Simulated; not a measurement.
# NiCl2: properties at the relaxed cell, part 2 of 2

Aim: for NiCl2, relax it again with other functionals.

DFT PBE+D3(BJ), scalar-relativistic, plane waves, PAW. The steps go on from the part before. Steps at another level of theory say so in their titles or inputs.

### Step 3. The cell under PBE

Input file input.yaml:

```yaml
crystal:
  lattice:
    - [1.7260172072, 0.9965164992, 5.7304700953]
    - [-1.7260172072, 0.9965164992, 5.7304700953]
    - [0.0, -1.9930329984, 5.7304700953]
  atoms:
    - { symbol: Ni, position: [0.0, 0.0, 0.0], spin: 1.62 }
    - { symbol: Cl, position: [0.2571175323, 0.2571175323, 0.2571175323], spin: 0.23 }
    - { symbol: Cl, position: [0.7428824677, 0.7428824677, 0.7428824677], spin: 0.23 }
basis:
  ecutwfc: 420
kpoints:
  mp_grid: { grid: [9, 9, 9] }
hamiltonian:
  xc: pbe
scf:
  occupations: { method: gaussian, width: 0.02 }
output:
  forces: true
  stress: true
  eigenvalues: true
  populations: true
magnetization:
  spin_polarized: true
relax:
  adjacent_minimum: "off"
  f_tol: 0.005
  max_steps: 50
  cell: { stress_tol: 0.05 }
```

The program printed:

```text
Warning: RAYON_NUM_THREADS=1 ignored (pool sized by the plan → 1); use --threads N
basis.fft_grid_basis auto: the FFT boxes are laid along the combinations [[1, 0, -1], [0, 1, -1], [0, 0, 1]] of the cell's own vectors, 3.452, 3.452 and 6.067 Å long. The dense box has 24×24×45 points. Along the cell's own vectors, as sized, it would have 45×45×45, 3.52 times as many. Of the 12 symmetry operations that the crystal satisfies within crystal.symmetry.tolerance (time reversal apart; of a slab, those that keep its plane) the dense box along the cell's own vectors carries 12, and the one as laid loses 8 of those. basis.fft_grid_basis: typed keeps the cell's own vectors: state it where this run's energies or levels are differenced outside the engine with another run's, or held beside a run that keeps those vectors.
Engine: dft, aarch64-unknown-linux-gnu
Pseudopotentials: kind: paw
Pseudopotential: Ni, paw, valence charge 18, recommended cutoff 420 eV (normal), Ni.paw
Pseudopotential: Cl, paw, valence charge 7, recommended cutoff 420 eV (normal), Cl.paw
Functional definition: PBE
  parameter kappa = 0.804
  parameter beta = 0.06672455060314922
  exchange = pbe_x(kappa = kappa, mu = beta*pi^2/3)
  correlation = pbe_c(beta = beta)
Crystal: 3 atoms, lattice volume = 59.139 Å³
Basis set: ecut = 420 eV, 1135 PW (Γ), FFT grids on a1−a3, a2−a3, a3, exchange–correlation on 48×48×90 points (8 copies of the dense FFT grid, shifted against one another)
Bands: 22, of which v1, the nominal top of the filled ones, is band 16 counted from 1 (15 counted from 0)
Symmetry: 12 space group operations
Space group: R-3m (ITA 166), of the structure as read, at distance tolerance 3.9e-5 Å
Magnetic group: BNS 166.97 (UNI 1327), of the structure as read, at distance tolerance 3.9e-5 Å
k-points: 85 of 729
Non-local potential: Ni, projectors of the file, l = 0: 3, l = 1: 2, l = 2: 3, l = 3: 1
Non-local potential: Cl, projectors of the file, l = 0: 2, l = 1: 2, l = 2: 2
PAW form: soft (Blöchl's): semilocal exchange-correlation on the pseudo side does not see the compensation charge
PAW one-centre angular grid: Ni, 590 points (default); XC on 64 Gauss nodes
PAW one-centre angular grid: Cl, 110 points (default); XC on 64 Gauss nodes
Initial density: superposition of atomic densities (chi_scale 0.1, normalization cell, long waves kept (reshape's long-wave potential 0.24 eV rms))
Starting moments: Σ|m| = 2.08 μB on 3 of 3 sites
Initial wavefunctions: pseudopotential atomic-orbital guess
Functional: x = pbe(κ = 0.804, μ = 0.2195149727645171), c = pbe(β = 0.06672455060314922)
SCF iter   1: F=—  HF=-8002.122299 eV  |F-HF|=—  |Δ(HF+E_count)|=         —  Δρ=1.49e-1 (↑7.62e-2 ↓1.49e-1)  dr2=2.99e1  dr2_m=8.06e-1  M=1.882 μB ∫|m|=1.883 μB  β_m=0.30  ethr=3.10e-3  ⟨swp⟩=6.1  Hψ=17767  notcnv=0
Mixer restart at iter 1: flushing history
preconditioner: auto → Kerker (q_TF=auto, 2.463 Å⁻¹)  [metal: Δε(μ)=0.007 eV  Ē_g=12.030 eV  σ=0.020 eV  W_gap=0.20  n_scr=16 (ndim 8)  ℏωp=23.7 eV  f_vac=0.080  D(μ)=2.80/eV (n_scr^D=28)]
spin=Collinear: Kerker preconditioning applied to the charge; magnetization (m = ρ↑ − ρ↓) channel mixes plain (no charge-response kernel on spin).
SCF iter   2: F=—  HF=-8001.003284 eV  |F-HF|=—  |Δ(HF+E_count)|=    1.12e0  Δρ=4.44e-2 (↑2.60e-2 ↓4.44e-2)  dr2=5.68e0  dr2_m=1.31e-1  M=2.000 μB ∫|m|=2.010 μB  β_m=0.35  ethr=3.10e-3  ⟨swp⟩=3.2  Hψ=9669  notcnv=0  defer=293
preconditioner: auto → none  [insulator: Δε(μ)=0.235 eV  Ē_g=11.633 eV  σ=0.020 eV  W_gap=1.00  n_scr=16 (ndim 8)  ℏωp=23.7 eV  f_vac=0.060  D(μ)=0.00/eV (n_scr^D=0)  ε∞_Penn≈5.1]
SCF iter   3: F=—  HF=-8000.179705 eV  |F-HF|=—  |Δ(HF+E_count)|=   8.24e-1  Δρ=2.79e-2 (↑1.10e-2 ↓2.79e-2)  dr2=1.92e-1  dr2_m=9.41e-2  M=2.000 μB ∫|m|=2.031 μB  β_m=0.40  ethr=3.10e-3  ⟨swp⟩=3.1  Hψ=7586  notcnv=0  defer=305
SCF iter   4: F=—  HF=-8000.341440 eV  |F-HF|=—  |Δ(HF+E_count)|=         —  Δρ=1.97e-2 (↑5.34e-3 ↓1.97e-2)  dr2=5.39e-2  dr2_m=6.29e-2  M=2.000 μB ∫|m|=2.039 μB  β_m=0.40  ethr=5.99e-4  ⟨swp⟩=2.3  Hψ=8217  notcnv=0  defer=304
Mixer restart at iter 4: flushing history
SCF iter   5: F=—  HF=-8000.470756 eV  |F-HF|=—  |Δ(HF+E_count)|=   1.29e-1  Δρ=9.82e-3 (↑6.86e-3 ↓9.82e-3)  dr2=1.56e-2  dr2_m=2.68e-2  M=2.000 μB ∫|m|=2.044 μB  β_m=0.56  ethr=1.68e-4  ⟨swp⟩=2.3  Hψ=7061  notcnv=0  defer=304
SCF iter   6: F=—  HF=-8000.585868 eV  |F-HF|=—  |Δ(HF+E_count)|=   1.15e-1  Δρ=1.68e-2 (↑4.33e-3 ↓1.68e-2)  dr2=1.76e-1  dr2_m=2.32e-2  M=2.000 μB ∫|m|=2.052 μB  β_m=0.19  ethr=4.86e-5  ⟨swp⟩=3.0  Hψ=8903  notcnv=0  defer=304  recentre
SCF iter   7: F=—  HF=-8000.543832 eV  |F-HF|=—  |Δ(HF+E_count)|=   4.20e-2  Δρ=6.96e-3 (↑4.10e-3 ↓6.96e-3)  dr2=3.87e-3  dr2_m=1.33e-2  M=2.000 μB ∫|m|=2.048 μB  β_m=0.41  ethr=4.86e-5  ⟨swp⟩=3.0  Hψ=8191  notcnv=0  defer=304
SCF iter   8: F=—  HF=-8000.590071 eV  |F-HF|=—  |Δ(HF+E_count)|=   4.62e-2  Δρ=9.38e-4 (↑6.55e-4 ↓9.38e-4)  dr2=3.15e-4  dr2_m=3.07e-4  M=2.000 μB ∫|m|=2.056 μB  β_m=0.44  ethr=1.21e-5  ⟨swp⟩=2.7  Hψ=8477  notcnv=0  defer=303
SCF iter   9: F=—  HF=-8000.590030 eV  |F-HF|=—  |Δ(HF+E_count)|=   4.10e-5  Δρ=3.16e-4 (↑3.16e-4 ↓1.44e-4)  dr2=5.28e-5  dr2_m=1.64e-5  M=2.000 μB ∫|m|=2.056 μB  β_m=0.65  ethr=9.83e-7  ⟨swp⟩=2.0  Hψ=5434  notcnv=0  defer=303
SCF iter  10: F=—  HF=-8000.590116 eV  |F-HF|=—  |Δ(HF+E_count)|=   8.66e-5  Δρ=8.42e-5 (↑8.42e-5 ↓5.52e-5)  dr2=8.68e-7  dr2_m=2.45e-6  M=2.000 μB ∫|m|=2.056 μB  β_m=0.73  ethr=1.65e-7  ⟨swp⟩=2.0  Hψ=5368  notcnv=0  defer=303
SCF iter  11: F=—  HF=-8000.590118 eV  |F-HF|=—  |Δ(HF+E_count)|=   2.20e-6  Δρ=1.20e-5 (↑7.04e-6 ↓1.20e-5)  dr2=5.52e-8  dr2_m=4.41e-8  M=2.000 μB ∫|m|=2.056 μB  β_m=0.74  ethr=2.71e-9  ⟨swp⟩=2.0  Hψ=6076  notcnv=0  defer=303
SCF iter  12: F=—  HF=-8000.590118 eV  |F-HF|=—  |Δ(HF+E_count)|=   4.71e-8  Δρ=1.61e-6 (↑1.61e-6 ↓9.87e-7)  dr2=1.89e-9  dr2_m=5.76e-10  M=2.000 μB ∫|m|=2.056 μB  β_m=0.73  ethr=1.72e-10  ⟨swp⟩=2.0  Hψ=5584  notcnv=0  defer=303
iter 13 did not close the SCF: its close was put off until two iterations running show no level that it waits for move by more than its bar (scf_convergence_deferred on its scf_iter line)
SCF iter  13: F=-8000.590118 eV  HF=-8000.590118 eV  |F-HF|=2.00e-9  |Δ(HF+E_count)|=   1.07e-9  Δρ=1.92e-6 (↑4.67e-7 ↓1.92e-6)  dr2=2.65e-9  dr2_m=4.60e-10  M=2.000 μB ∫|m|=2.056 μB  β_m=0.86  ethr=5.89e-12  ⟨swp⟩=7.8  Hψ=16979  notcnv=0
iter 14 did not close the SCF: its close was put off until two iterations running show no level that it waits for move by more than its bar (scf_convergence_deferred on its scf_iter line)
SCF iter  14: F=-8000.590118 eV  HF=-8000.590118 eV  |F-HF|=3.57e-10  |Δ(HF+E_count)|=  8.64e-11  Δρ=6.30e-7 (↑1.86e-7 ↓6.30e-7)  dr2=3.63e-10  dr2_m=3.04e-11  M=2.000 μB ∫|m|=2.056 μB  β_m=0.72  ethr=5.89e-12  ⟨swp⟩=1.2  Hψ=9426  notcnv=0
SCF iter  15: F=-8000.590118 eV  HF=-8000.590118 eV  |F-HF|=1.09e-11  |Δ(HF+E_count)|=  5.00e-11  Δρ=1.03e-7 (↑5.75e-8 ↓1.03e-7)  dr2=1.17e-11  dr2_m=2.63e-12  M=2.000 μB ∫|m|=2.056 μB  ethr=1.13e-12  ⟨swp⟩=1.0  Hψ=8549  notcnv=0
SCF 1 converged in 15 iterations: F = -8000.590118 eV  dr2 = 1.17e-11
relax step   1: F+E_penalty+E_count = -8000.59011844 eV  Δ(F+E_penalty+E_count) = +0.000e0 eV  max|allowed force component| = 1.284e-2 eV/Å  Δτ_max = 0.0000 Å  P = +2.011 GPa  Ω = 59.139 Å³  (15 SCF iters, dr2 threshold 1.00e-7 eV, accepted)
[... from here on, the SCF cycles and remarks between the steps are left out ...]
relax step   2: F+E_penalty+E_count = -8000.61600996 eV  Δ(F+E_penalty+E_count) = -2.589e-2 eV  max|allowed force component| = 2.276e-1 eV/Å  Δτ_max = 0.0996 Å  P = +0.989 GPa  Ω = 64.034 Å³  energy of the carried Pulay correction = -7.538e-4 eV  (8 SCF iters, dr2 threshold 3.00e-7 eV, accepted)
relax step   3: F+E_penalty+E_count = -8000.62591180 eV  Δ(F+E_penalty+E_count) = -9.902e-3 eV  max|allowed force component| = 6.062e-2 eV/Å  Δτ_max = 0.0023 Å  P = +0.330 GPa  Ω = 64.856 Å³  energy of the carried Pulay correction = -8.746e-4 eV  (8 SCF iters, dr2 threshold 3.00e-7 eV, accepted)
relax step   4: F+E_penalty+E_count = -8000.62936304 eV  Δ(F+E_penalty+E_count) = -3.451e-3 eV  max|allowed force component| = 1.855e-2 eV/Å  Δτ_max = 0.0171 Å  P = -0.021 GPa  Ω = 66.244 Å³  energy of the carried Pulay correction = -1.075e-3 eV  (7 SCF iters, dr2 threshold 3.00e-7 eV, accepted)
relax step   5: F+E_penalty+E_count = -8000.62960952 eV  Δ(F+E_penalty+E_count) = -2.465e-4 eV  max|allowed force component| = 5.692e-4 eV/Å  Δτ_max = 0.0103 Å  P = +0.014 GPa  Ω = 66.717 Å³  energy of the carried Pulay correction = -1.142e-3 eV  (8 SCF iters, dr2 threshold 2.15e-8 eV, accepted)
relax step   6: F+E_penalty+E_count = -8000.62960439 eV  Δ(F+E_penalty+E_count) = +5.130e-6 eV  max|allowed force component| = 5.708e-4 eV/Å  Δτ_max = 0.0028 Å  P = +0.003 GPa  Ω = 66.874 Å³  energy of the carried Pulay correction = -1.164e-3 eV  (10 SCF iters, accepted)
relax step   7: F+E_penalty+E_count = -8000.63259465 eV  Δ(F+E_penalty+E_count) = -2.990e-3 eV  max|allowed force component| = 1.149e-4 eV/Å  Δτ_max = 0.0000 Å  P = +0.094 GPa  Ω = 66.874 Å³  stress off target by 2.31e-1 GPa  SCF on the basis re-selected at this cell (its energy is not comparable with the rows above)  (14 SCF iters)
relax step   8: F+E_penalty+E_count = -8000.63367314 eV  Δ(F+E_penalty+E_count) = -1.078e-3 eV  max|allowed force component| = 1.894e-3 eV/Å  Δτ_max = 0.0175 Å  P = +0.076 GPa  Ω = 67.886 Å³  energy of the carried Pulay correction = -1.493e-4 eV  (8 SCF iters, dr2 threshold 1.33e-7 eV, accepted)
relax step   9: F+E_penalty+E_count = -8000.63448970 eV  Δ(F+E_penalty+E_count) = -8.166e-4 eV  max|allowed force component| = 1.058e-2 eV/Å  Δτ_max = 0.0340 Å  P = +0.070 GPa  Ω = 69.904 Å³  energy of the carried Pulay correction = -5.359e-4 eV  (9 SCF iters, dr2 threshold 6.73e-8 eV, accepted)
relax step  10: F+E_penalty+E_count = -8000.63449257 eV  Δ(F+E_penalty+E_count) = -2.867e-6 eV  max|allowed force component| = 1.818e-3 eV/Å  Δτ_max = 0.0055 Å  P = -0.004 GPa  Ω = 70.354 Å³  energy of the carried Pulay correction = -6.411e-4 eV  (7 SCF iters, dr2 threshold 2.91e-8 eV, accepted)
relax step  11: F+E_penalty+E_count = -8000.63439216 eV  Δ(F+E_penalty+E_count) = +1.004e-4 eV  max|allowed force component| = 2.055e-3 eV/Å  Δτ_max = 0.0096 Å  P = +0.007 GPa  Ω = 70.935 Å³  energy of the carried Pulay correction = -7.883e-4 eV  (11 SCF iters, accepted)
relax step  12: F+E_penalty+E_count = -8000.63500952 eV  Δ(F+E_penalty+E_count) = -6.174e-4 eV  max|allowed force component| = 1.985e-3 eV/Å  Δτ_max = 0.0000 Å  P = -0.007 GPa  Ω = 70.935 Å³  stress off target by 1.80e-2 GPa  SCF on the basis re-selected at this cell (its energy is not comparable with the rows above)  (15 SCF iters)
basis re-selected at this cell: Δ(F+E_penalty+E_count) = -6.174e-4 eV, ΔP = -0.014 GPa vs the last step (what re-selecting the basis moved, of the pressure what is left beyond the Pulay correction that the steps carried, after the strain that the cell walked since its last selection, with what the two solves' SCF thresholds leave and, on support functions, any second-order correction that the steps lacked; it is no measure of the basis error at this ecutwfc). The dense FFT grid was sized anew with the basis: this SCF ran on 24×24×48 points, the steps before it on 24×24×45, so part of this shift can come from that change (see relax.cell in the input reference). This SCF's stress stands 1.80e-2 GPa from its target on what of the cell is left free (relax.cell.stress_tol is 5.00e-2 GPa) and its largest allowed force component is 1.99e-3 eV/Å (relax.f_tol is 5.00e-3 eV/Å): within both
SCF converged after 15 iterations
Magnetization: 2.0000 μB (17.0000 up, 15.0000 down)
Absolute magnetization: 2.0562 μB (∫|ρ↑−ρ↓|, with the PAW one-centre terms)
Spin contamination: 0.0029 ħ² per cell (⟨S²⟩ above its minimum at these occupations)
Per-site moments (μB) at R_I (Å): [(1.4806288845411617, 0.9914582947081965), (0.20974105329901024, 0.9914582947081965), (0.20974105329901047, 0.9914582947081976)]
Free energy (F): -8000.635010 eV
Harris-Foulkes:  -8000.635010 eV  (|F-HF|=9.09e-12)
Internal energy: -8000.635010 eV  (E = F + TS)
E sigma→0 (E₀):  -8000.635010 eV
Fermi energy:    4.072176 eV
--- Per-component energies (eV) ---
  E_band       = -580.319677
  E_kinetic    = 598.533051
  E_local      = -7321.236004  (includes V_loc(G=0)·N_el)
  E_nonlocal   = 699.623478
  E_hartree    = 3158.493675
  E_xc         = -295.893905
  E_vxc        = -349.194382  (∫ρ·V_xc dr)
  E_paw        = -2952.185159  (= ΣΔE_a)
  E_vpaw       = -525.033847  (= ΣTr[D̂ρ^β])
  E_aug_tail   = 0.000695  (compensation charges beyond the density's cutoff)
  E_ewald      = -1887.970840
  E_smearing   = -0.000000  (= −TS)
  E_closure    = -0.000000  (closes the sum)
  Σ components = -8000.635010   (vs F -8000.635010, Δ=0.00e0)
--- Forces (eV/Å), atoms counted from 1 ---
  atom   1  Ni     0.00000000     0.00000000    -0.00000000
  atom   2  Cl    -0.00000000    -0.00000000    -0.00198509
  atom   3  Cl     0.00000000     0.00000000     0.00198509
  max |Σ_I F_I| component: 9.25e-18 eV/Å
--- Stress (GPa, compression-positive) ---
       -0.018047       0.000000       0.000000
        0.000000      -0.018047      -0.000000
        0.000000      -0.000000       0.015575
  P = ⅓ Tr σ = -0.0068 GPa (-0.068 kbar)
--- Band table (eV; the first three rows and the last of 170) ---
  k-point 0 ↑: bands = ["-100.3421", "-60.7333", "-60.7333", "-60.6950", "-12.1415", "-11.2010", "-1.4324", "-0.5702", "-0.5702", "1.6686", "1.6686", "1.7188", "1.9010", "1.9010", "2.1901", "3.4869", "3.4869", "8.0472", "9.7287", "12.0218", "12.6535", "12.6535"]
  k-point 1 ↑: bands = ["-100.3421", "-60.7336", "-60.7334", "-60.6950", "-12.0562", "-11.1708", "-1.3341", "-0.6762", "-0.5482", "1.0753", "1.3657", "1.7793", "1.8740", "2.1346", "2.3463", "3.1866", "3.4080", "8.5267", "10.2567", "11.4998", "12.8901", "12.9509"]
  k-point 2 ↑: bands = ["-100.3421", "-60.7342", "-60.7335", "-60.6949", "-11.8239", "-11.0981", "-1.1346", "-0.8857", "-0.4955", "0.0966", "1.0157", "1.6796", "1.7994", "2.2477", "2.3904", "2.8445", "3.2952", "9.4589", "10.4604", "11.6439", "12.8668", "13.5494"]
  k-point 84 ↓: bands = ["-98.4623", "-58.8952", "-58.8950", "-58.8741", "-11.7893", "-10.9186", "-0.9247", "0.2295", "0.5444", "1.5285", "1.7319", "1.8891", "2.7570", "2.8601", "3.1627", "4.8829", "5.0723", "9.6416", "10.2630", "11.1376", "12.5019", "13.1745"]
--- Relaxed structure (10 steps of the walk, 10 accepted, 2 SCFs on fresh bases) ---
  F+E_penalty+E_count = -8000.63500952 eV   max|allowed force component| = 1.985e-3 eV/Å   (the final SCF, on the basis selected at the relaxed cell)
  cell:  # Å, volume = 70.9346 Å³
    - [1.7473041541589576, 1.0088065237598256, 6.707036107507595]
    - [-1.7473041541589576, 1.0088065237598256, 6.707036107507595]
    - [-1.273613827699377e-32, -2.017613047519651, 6.707036107507595]
  atoms:
    - { symbol: Ni, position: [8.408867408818628e-20, 8.408867408818654e-20, 8.408867408818622e-20] }
    - { symbol: Cl, position: [0.26841527368963525, 0.26841527368963525, 0.26841527368963525] }
    - { symbol: Cl, position: [0.731584726310365, 0.731584726310365, 0.731584726310365] }
--- Löwdin populations: 3 sites ---
  site symbol       q [e]    m [muB]
     0     Ni     17.0726     1.4210
     1     Cl      7.3782     0.2933
     2     Cl      7.3782     0.2933
  spilling = 0.005346 (of n_electrons = 32.000000)
```

It took 2.8 min on 1 thread of an Arm CPU, shared host; peak memory 0.48 GiB.

Step by step:

| step | E - E(step 1) (eV/cell) | largest force component (eV/Å) | pressure (GPa) | volume (Å³) |
| --- | --- | --- | --- | --- |
| 1 | 0.0000 | 0.0128 | 2.01 | 59.14 |
| 2 | -0.0259 | 0.2276 | 0.99 | 64.03 |
| 3 | -0.0358 | 0.0606 | 0.33 | 64.86 |
| 4 | -0.0392 | 0.0185 | -0.02 | 66.24 |
| 5 | -0.0395 | 0.0006 | 0.01 | 66.72 |
| 6 | -0.0395 | 0.0006 | 0.00 | 66.87 |
| 7 | -0.0425 | 0.0001 | 0.09 | 66.87 |
| 8 | -0.0436 | 0.0019 | 0.08 | 67.89 |
| 9 | -0.0444 | 0.0106 | 0.07 | 69.90 |
| 10 | -0.0444 | 0.0018 | 0.00 | 70.35 |
| 11 | -0.0443 | 0.0021 | 0.01 | 70.93 |
| 12 | -0.0449 | 0.0020 | -0.01 | 70.93 |

Step 1 is the start. Steps 7, 12 each repeat the geometry before them on a plane-wave basis chosen anew, so the energy can jump there without any move.

Lengths and angles in the start's conventional setting:

|  | before | after | change |
| --- | --- | --- | --- |
| a (Å) | 3.452 | 3.495 | +1.2 % |
| b (Å) | 3.452 | 3.495 | +1.2 % |
| c (Å) | 17.191 | 20.121 | +17.0 % |
| volume (Å³/atom) | 19.71 | 23.64 | +19.9 % |
| shortest distance (Å) | 2.385 | 2.404 | +0.8 % |
| space group (0.01 Å) | R-3m | R-3m | same |

The end holds layers, chains or molecules that no bond joins, and this functional has no dispersion term, so the space between them comes out too large.

The run keeps the 12 symmetry operations of the start, so it could not have lowered the symmetry.

Per atom:

| atom | moment in the atom's sphere (μB) | Löwdin electrons |
| --- | --- | --- |
| Ni1 | 1.48 | 17.07 |
| Cl2 | 0.21 | 7.38 |
| Cl3 | 0.21 | 7.38 |

The Löwdin counts miss 0.17 of the 32 electrons, which the atomic orbitals do not span, so they are no charges.

### Step 4. Relaxed cells side by side

Lengths are those of the vectors of the cell that was run.

```csv
functional,a (Å),b (Å),c (Å),volume (Å³/atom),against the listed cell,gap on the mesh (eV)
PBE+D3(BJ),6.067,6.067,6.067,19.71,-2.9 %,1.05
LDA,5.863,5.863,5.863,18.14,-10.7 %,0.47
PBE,7.004,7.004,7.004,23.64,+16.4 %,1.16
```

### Step 5. Conclusions

The summary covers parts 1 to 2.

The volumes rise in the order LDA, PBE+D3(BJ), PBE, over 30.3 %. PBE+D3(BJ) comes nearest to the reported cell (-2.9 %), which holds thermal expansion that these runs lack.
